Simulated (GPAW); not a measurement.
Crystal: BaH2.

```
Ba H
1.0
     4.46203    0.00000    0.00000
    -2.23101    3.86423    0.00000
     0.00000    0.00000    6.05529
Ba H
2 4
Direct
  0.33333 0.66667 0.25000
  0.66667 0.33333 0.75000
  0.00000 0.00000 0.00000
  0.00000 0.00000 0.50000
  0.66667 0.33333 0.25000
  0.33333 0.66667 0.75000
```

The cell comes from a database or a generator and needn't be the stable form of this composition.

Program: GPAW 26.7.0. Alike in all runs: no spin polarisation; cell as given; cutoff (eV) 600; smearing fermi-dirac 0.05 eV. Hardware: 1 thread of Arm Neoverse V2, with other jobs on the host.

**Question.** Order these runs on this cell by their wall time, lowest first.
A. task band structure; level r2SCAN; potentials or basis GPAW PAW data sets (gpaw-data 1.2.1), pw; k mesh 6 × 6 × 4; band path GMKGALHA,LM,KH; band points 100
B. task single point; level TB-mBJ; potentials or basis GPAW PAW data sets for LDA (gpaw-data 1.2.1), pw; k mesh 6 × 6 × 4
C. task single point; level PBE; potentials or basis GPAW PAW data sets (gpaw-data 1.2.1), pw; k mesh 7 × 7 × 5

**Answer.** C (49 s), B (110 s), A (490 s).

Caveats: a model potential gives levels but no total energy (some runs).
